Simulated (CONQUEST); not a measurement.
Ge2Mo:

```
Mo Ge
1.0
     3.32019    0.00000    0.00000
     0.00000    3.32019    0.00000
     0.00000    0.00000    8.18638
Mo Ge
2 4
Direct
  0.00000 0.00000 0.00000
  0.50000 0.50000 0.50000
  0.00000 0.00000 0.33833
  0.50000 0.50000 0.83833
  0.00000 0.00000 0.66167
  0.50000 0.50000 0.16167
```

The cell comes from a database or a generator and needn't be the stable form of this composition.

| Property | Result |
| --- | --- |
| Program | CONQUEST 1.3 |
| Task | single point |
| Functional | PBE |
| Potentials or basis | PseudoDojo NC PBE, DZP, grid cutoff 120 Ha |
| k mesh | 8 × 8 × 4 |
| Occupations | fermi-dirac, width 0.05 eV |
| Spin | no spin polarisation |

On this cell: pressure 7.6 GPa; largest force 0.125 eV/Å; band gap on the k mesh none (metal or under the smearing width).

The same run follows on a disturbed copy (atoms moved at random, drawn with an rms of 0.05 Å):

```
Mo Ge
1.0
     3.32019    0.00000    0.00000
     0.00000    3.32019    0.00000
     0.00000    0.00000    8.18638
Mo Ge
2 4
Direct
  0.49297 0.51470 0.50165
  0.99297 0.01470 0.00165
  0.48834 0.49403 0.83766
  0.98834 0.99403 0.33766
  0.00592 0.00407 0.65957
  0.50592 0.50407 0.15957
```

Problem. What changes?

Solution. The energy (extrapolated to zero smearing) moves by +8.7 meV/atom; pressure 7.9 GPa; largest force 0.498 eV/Å; band gap on the k mesh none (metal or under the smearing width).

Forces on the atoms (eV/Å):
```
Mo   0.120 -0.399 -0.221
Mo   0.120 -0.399 -0.221
Ge   0.224  0.334 -0.140
Ge   0.224  0.334 -0.140
Ge  -0.348  0.063  0.351
Ge  -0.348  0.063  0.351
```

Stress tensor (GPa, compression positive):
```
 6.96  0.01 -0.02
 0.01  7.08  0.16
-0.02  0.16  9.63
```

Caveats: the box holds several primitive cells, so bands are folded and the points are those of the box's own zone; the basis of atomic orbitals isn't converged, which shifts pressures, moduli and gaps.

Two timed runs behind this (PBE single point) took 1.9 min of wall time each, on one thread of AMD EPYC 9R45 (Zen 5). Launch command: `Conquest`. The hosts were shared, so the times are rough.
